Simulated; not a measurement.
input.yaml for SrGa$_{4}$

```yaml
crystal:
  lattice:
    - [-2.2237, 2.2237, 5.365]
    - [2.2237, -2.2237, 5.365]
    - [2.2237, 2.2237, -5.365]
  atoms:
    - { symbol: Sr, position: [0.0, 0.0, 0.0] }
    - { symbol: Ga, position: [0.75, 0.25, 0.5] }
    - { symbol: Ga, position: [0.25, 0.75, 0.5] }
    - { symbol: Ga, position: [0.38299, 0.38299, 0.0] }
    - { symbol: Ga, position: [0.61701, 0.61701, 0.0] }
basis:
  ecutwfc: 420
kpoints:
  mp_grid: { grid: [4, 4, 4] }
hamiltonian:
  xc: pbesol
scf:
  occupations: { method: gaussian, width: 0.1 }
output:
  forces: true
  stress: true
  eigenvalues: true
```

Command:

```bash
dft run input.yaml --threads 1 --pin off --max-ram 1331MiB --backend cpu --events-out ev --progress --plain --runs-dir out
```

Output, shortened (HF is the Harris–Foulkes energy, dr2 the density residual in eV):

```text
Pseudopotential: Sr, paw, valence charge 10, recommended cutoff 420 eV (normal)
Pseudopotential: Ga, paw, valence charge 13, recommended cutoff 420 eV (normal)
Crystal: 5 atoms, lattice volume = 106.116 Å³
Basis set: ecut = 420 eV, 2113 PW (Γ), exchange–correlation on 90×90×90 points (8 copies of the dense FFT grid, shifted against one another)
Bands: 38, of which v1, the nominal top of the filled ones, is band 31 counted from 1 (30 counted from 0)
Symmetry: 16 space group operations
Space group: I4/mmm (ITA 139), of the structure as read, at distance tolerance 4.7e-5 Å
k-points: 13 of 64
PAW frozen core: Sr, regenerated for the run's functional, and the local potential with it (the file was generated under x = pbe(κ = 0.804, μ = 0.2195), c = pbe(β = 0.0667))
PAW frozen core: Ga, regenerated for the run's functional, and the local potential with it (the file was generated under x = pbe(κ = 0.804, μ = 0.2195), c = pbe(β = 0.0667))
Initial density: superposition of atomic densities, corrected by the library's trained network
SCF iter   1: HF=-18467.251659 eV  Δρ=1.97e-3  dr2=4.50e-3
SCF iter   2: HF=-18467.248784 eV  Δρ=1.17e-3  dr2=2.98e-3
SCF iter   3: HF=-18467.248352 eV  Δρ=6.37e-4  dr2=1.11e-3
SCF iter   4: HF=-18467.248100 eV  Δρ=1.55e-4  dr2=5.53e-5
SCF iter   5: HF=-18467.248127 eV  Δρ=1.15e-4  dr2=2.00e-5
SCF iter   6: HF=-18467.248121 eV  Δρ=3.27e-5  dr2=1.82e-6
SCF iter   7: HF=-18467.248121 eV  Δρ=1.68e-5  dr2=6.86e-7
SCF iter   8: F=-18467.248120 eV  HF=-18467.248120 eV  Δρ=4.21e-6  dr2=2.42e-8
SCF 1 converged in 8 iterations: F = -18467.248120 eV  dr2 = 2.42e-8
SCF converged after 8 iterations
Free energy (F): -18467.248120 eV
E sigma→0 (E₀):  -18467.240627 eV
Entropy (-TS):   -0.014987 eV (-2.997 meV/atom)
Fermi energy:    9.682440 eV
--- Forces (eV/Å), atoms counted from 1 ---
  atom   1  Sr    -0.00000000     0.00000000     0.00000000
  atom   2  Ga    -0.00000000    -0.00000000     0.00000000
  atom   3  Ga     0.00000000     0.00000000     0.00000000
  atom   4  Ga     0.00000000    -0.00000000    -0.27949160
  atom   5  Ga    -0.00000000    -0.00000000     0.27949160
--- Stress (GPa, compression-positive) ---
       -1.678896       0.000000       0.000000
        0.000000      -1.678896      -0.000000
        0.000000       0.000000      -2.671513
  P = ⅓ Tr σ = -2.0098 GPa (-20.098 kbar)
```

The inputs are trials, many of them unsound on purpose. Their numbers show the effect of the settings and aren't properties of the material.

Wall-clock times with 5 atoms in the input: PBE single point, 8.5 s; PBEsol single point, 8.9 s. They ran on one thread (processor not recorded). The times give a sense of scale, and aren't a controlled comparison. The program was a development build.
